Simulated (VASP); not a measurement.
# Mg7Ge8N16 (a cell with a defect) in VASP: further runs, part 3 of 3

VASP 6.6.1. Earlier steps stand in the parts before.

### Step 7. Single point, PBEsol

The input, INCAR:

```
PREC     = Accurate       # precision mode
ENCUT    = 520            # plane-wave cutoff, eV
EDIFF    = 1E-7           # SCF threshold, eV
ISMEAR   = -1             # smearing method
SIGMA    = 0.05           # smearing width, eV
LREAL    = Auto         
LASPH    = T              # aspherical terms in the spheres
NELM     = 80             # most SCF steps
ALGO     = Normal         # electronic algorithm
ISIF     = 2              # what is computed and relaxed
LWAVE    = F              # write WAVECAR
LCHARG   = T              # write CHGCAR
GGA      = PS             # functional
LELF     = T              # ELF
LVHAR    = T            
NELECT   = 208.0        
NBANDS   = 124            # bands
```

The input, KPOINTS:

```
Automatic mesh
0
Gamma
  1 1 1
```

The input, POSCAR:

```
Mg7Ge8N16
1.0
    0.0000000000      6.7411080000      5.2779270000
    5.6110150000      0.0000000000      5.2779270000
    5.6110150000      6.7411080000      0.0000000000
Mg Ge N
7 8 16
Direct
    0.6790167856      0.3278557991      0.2356251398
    0.9408100194      0.5229464896      0.3942672409
    0.1343414345      0.3280370713      0.0475277775
    0.7636757779      0.2502450285      0.8483440859
    0.1286298746      0.8248694823      0.7728984795
    0.5074437442      0.0128362824      0.8588598367
    0.2784698033      0.7027677166      0.3920431153
    0.0008420142      0.9691789807      0.1289289374
    0.2269768635      0.2250756184      0.6651020054
    0.3406127595      0.1520238381      0.2740488065
    0.9118490685      0.0804912955      0.4679834457
    0.5150143307      0.4639874630      0.5908127826
    0.6967179731      0.7882968822      0.1601589676
    0.8237577207      0.6080544283      0.8318454828
    0.3834665598      0.5919542825      0.9921084940
    0.2595109180      0.0547223027      0.5533673210
    0.2868924498      0.5643508508      0.8395840879
    0.1466380922      0.7042073249      0.2025626623
    0.5063484445      0.9449031549      0.1177922754
    0.0808682743      0.2684165869      0.3201043848
    0.2252187595      0.0988478674      0.8973711767
    0.4065402557      0.3859489167      0.4799015578
    0.5213648090      0.3459264589      0.0813402656
    0.8416314344      0.5651140548      0.0491420111
    0.8208730384      0.1165404574      0.2913180138
    0.7014946019      0.2332094969      0.6260468052
    0.9849839249      0.4205868607      0.6996204458
    0.5765850398      0.7301590664      0.8540106427
    0.6599208103      0.6611849951      0.4113125834
    0.8944850760      0.9206404458      1.0231076996
    0.0152944574      0.8349446611      0.6036542377
```

Potentials or basis: VASP PAW PBE potentials, release 64 (Mg, Ge_d, N).

Command:

```console
$ cat potpaw_PBE.64/Mg/POTCAR potpaw_PBE.64/Ge_d/POTCAR potpaw_PBE.64/N/POTCAR > POTCAR
$ mpirun -np 1 vasp_gam > vasp.out
```

OUTCAR:

```text
PREC = Accurate
   ENCUT = 520
   EDIFF = 1E-7
   ISMEAR = -1
   LREAL = Auto
   LASPH = T
   NELM = 80
   ISIF = 2
   GGA = PS
   NELECT = 208.0

 ion  position               nearest neighbor table
   1  0.679  0.328  0.236-  25 1.63  22 2.05  24 2.14  23 2.36  14 2.93   8 2.99  12 3.05  11 3.14
                             3 3.18   4 3.31   7 3.41
   2  0.941  0.523  0.394-  20 1.99  18 2.05  29 2.12  27 2.64  12 3.09   8 3.18   4 3.19   3 3.21
                            13 3.23  11 3.25
   3  0.134  0.328  0.048-  20 1.99  17 2.09  21 2.29  24 2.39  10 2.94  11 2.98   8 3.05   6 3.10
                             1 3.18   2 3.21  15 3.23   5 3.44
   4  0.764  0.250  0.848-  23 2.00  27 2.13  26 2.38  30 2.47  14 2.94  15 3.16   2 3.19   9 3.21
                             1 3.31   6 3.34   5 3.44
   5  0.129  0.825  0.773-  17 1.94  16 2.00  30 2.08  31 2.17   9 3.10  13 3.17  15 3.20   8 3.20
                             7 3.23   4 3.44   3 3.44
   6  0.507  0.013  0.859-  28 2.02  21 2.06  19 2.07  26 2.20  11 3.08   3 3.10  14 3.15  12 3.16
                             9 3.22   4 3.34
   7  0.278  0.703  0.392-  31 2.08  22 2.18  18 2.51  19 2.51  12 2.94  13 3.05  11 3.21   5 3.23
[... 258 lines left out ...]
      1     -20.5579      2.00000
      2     -20.5179      2.00000
      3     -20.4914      2.00000
      4     -20.4850      2.00000
      5     -20.4702      2.00000
      6     -20.4363      2.00000
[... 108 lines left out ...]
    115       8.7785      0.00000
    116       9.0678      0.00000
 [bands above 116 left out]

------------------------ aborting loop because EDIFF is reached ----------------------------------------

  FORCE on cell =-STRESS in cart. coord.  units (eV):
  Direction    XX          YY          ZZ          XY          YZ          ZX
  --------------------------------------------------------------------------------------
  -------------------------------------------------------------------------------------
  Total        9.8322513     12.3926409     10.0906237     -9.9808039     -4.8649548      2.1253755
  in kB       39.4545833     49.7288436     40.4913728    -40.0506914    -19.5219547      8.5286477
  external PRESSURE =      43.2249333 kB  Pullay stress =       0.0000000 kB

 VOLUME and BASIS-vectors are now :
 -----------------------------------------------------------------------------
  energy-cutoff  :      520.00
  volume of cell :      399.27
      direct lattice vectors                 reciprocal lattice vectors
     0.000000000  6.741108000  5.277927000    -0.089110437  0.074171783  0.094734164
     5.611015000  0.000000000  5.277927000     0.089110437 -0.074171783  0.094734164
     5.611015000  6.741108000  0.000000000     0.089110437  0.074171783 -0.094734164

 POSITION                                       TOTAL-FORCE (eV/Angst)
 -----------------------------------------------------------------------------------
      3.16170      6.16570      5.31420         4.836281     -7.708768      1.329053
      5.14650      8.99990      7.72560         0.888412      0.287762      0.046766
      2.10730      1.22600      2.44040         0.084850     -2.509631      0.262117
      6.16420     10.86680      5.35140        -1.484134      0.551676     -0.515528
      8.96510      6.07730      5.03250         0.386691     -1.410865     -0.267596
      4.89110      9.21040      2.74600        -0.331113      0.038327     -0.411226
[... 23 lines left out ...]
      5.29539      6.18559      9.58010         0.496103     -0.754612      2.688234
      8.07200      4.17240      4.48750         0.235409     -1.139408     -0.760084
 -----------------------------------------------------------------------------------
    total drift:                                0.002671      0.002001      0.002715

  FREE ENERGIE OF THE ION-ELECTRON SYSTEM (eV)
  ---------------------------------------------------
  free  energy   TOTEN  =      -187.6730921212 eV

  energy  without entropy=     -187.6730891831  energy(sigma->0) =     -187.67309065
```

OSZICAR:

```text
N       E                     dE             d eps       ncg     rms          rms(c)
DAV:   1     0.476057302196E+04    0.47606E+04   -0.84552E+04   360   0.421E+03
DAV:   2     0.117058616071E+04   -0.35900E+04   -0.33295E+04   248   0.142E+03
DAV:   3    -0.145696995374E+02   -0.11852E+04   -0.11095E+04   280   0.351E+02
DAV:   4    -0.212900408169E+03   -0.19833E+03   -0.19342E+03   308   0.156E+02
DAV:   5    -0.223152726614E+03   -0.10252E+02   -0.10126E+02   296   0.390E+01    0.322E+01
DAV:   6    -0.187701735644E+03    0.35451E+02   -0.13630E+02   384   0.607E+01    0.118E+01
DAV:   7    -0.188053326861E+03   -0.35159E+00   -0.12648E+01   296   0.123E+01    0.730E+00
DAV:   8    -0.187719028704E+03    0.33430E+00   -0.11643E+00   352   0.756E+00    0.246E+00
DAV:   9    -0.187669248140E+03    0.49781E-01   -0.22502E-01   336   0.305E+00    0.657E-01
DAV:  10    -0.187671470209E+03   -0.22221E-02   -0.70820E-02   336   0.121E+00    0.442E-01
DAV:  11    -0.187672184763E+03   -0.71455E-03   -0.92782E-03   320   0.560E-01    0.248E-01
DAV:  12    -0.187673056658E+03   -0.87189E-03   -0.27310E-03   344   0.319E-01    0.707E-02
DAV:  13    -0.187673082847E+03   -0.26190E-04   -0.65271E-04   344   0.225E-01    0.333E-02
DAV:  14    -0.187673086163E+03   -0.33158E-05   -0.11296E-04   336   0.728E-02    0.209E-02
DAV:  15    -0.187673090236E+03   -0.40723E-05   -0.20172E-05   312   0.288E-02    0.917E-03
DAV:  16    -0.187673091729E+03   -0.14930E-05   -0.65824E-06   328   0.237E-02    0.328E-03
DAV:  17    -0.187673092082E+03   -0.35340E-06   -0.23767E-06   360   0.865E-03    0.189E-03
DAV:  18    -0.187673092121E+03   -0.39214E-07   -0.35175E-07   208   0.399E-03
   1 F= -.18767309E+03 E0= -.18767309E+03  d E =-.293812E-05
```

stdout:

```text
POSCAR found type information on POSCAR MgGeN
 POSCAR found :  3 types and      31 ions
 scaLAPACK will be used
 -----------------------------------------------------------------------------
|                                                                             |
|                                                                             |
|     You enforced a specific xc type in the INCAR file but a different       |
|     I HOPE YOU KNOW WHAT YOU ARE DOING!                                     |
|                                                                             |
 -----------------------------------------------------------------------------

 LDA part: xc-table for (Slater+PW92), standard interpolation
 POSCAR, INCAR and KPOINTS ok, starting setup
 FFT: planning ... GRIDC
 FFT: planning ... GRID_SOFT
 FFT: planning ... GRID
 WAVECAR not read
 entering main loop
 the old and the new charge density differ
 old charge density:   206.00000 new  208.00000
    0.322E+01
```

Wall time 1.7 min (1 thread of AMD EPYC 9R45 (Zen 5), shared host); peak memory 0.53 GiB.

What came out:

* Free energy: -187.6731 eV
* Largest force: 10.123 eV/Å
* Band gap on the k mesh: 1.38 eV, direct

Forces in eV/Å, atoms in the order of the input:
```
Mg   4.836 -7.709  1.329
Mg   0.888  0.288  0.047
Mg   0.085 -2.510  0.262
Mg  -1.484  0.552 -0.516
Mg   0.387 -1.411 -0.268
Mg  -0.331  0.038 -0.411
Mg  -0.840 -1.348 -0.901
Ge  -4.105 -0.045 -0.063
Ge   0.107 -1.860 -0.052
Ge   0.379  1.880  0.334
Ge  -0.304  0.039  0.062
Ge   0.562 -0.653 -0.523
Ge  -2.285  4.176  0.139
Ge   0.092 -0.159  2.351
Ge   0.499 -0.970 -0.566
N   -0.676 -0.230  1.382
N   -2.111  2.633  0.291
N    0.179  0.654  0.525
N    3.493 -3.369 -2.153
N   -2.122 -0.170  0.198
N    2.074  1.137 -0.090
N    1.953  1.140  3.199
N    0.533  0.352 -2.069
N   -0.263 -0.925 -0.818
N   -3.549  9.385 -1.342
N    2.475  1.312 -1.671
N   -0.695 -1.110 -1.807
N   -0.523  0.301  1.639
N    0.016  0.474 -0.435
N    0.496 -0.755  2.688
N    0.235 -1.139 -0.760
```

Levels at points of the mesh, in eV from the valence-band top:
| k point | band 100 | band 101 | band 102 | band 103 | band 104 | band 105 | band 106 | band 107 | band 108 | band 109 |
| --- | --- | --- | --- | --- | --- | --- | --- | --- | --- | --- |
| (0.00, 0.00, 0.00) | -0.56 | -0.43 | -0.40 | -0.37 | 0.00 | 1.38 | 3.15 | 3.28 | 3.62 | 3.97 |

Caveat: the cell carries a net charge on a neutralising background, which shifts energy and pressure; the cell is charged against a uniform background, so pressure and absolute levels hang on convention; the PAW data sets were made with another functional, which shifts forces and pressure a little.
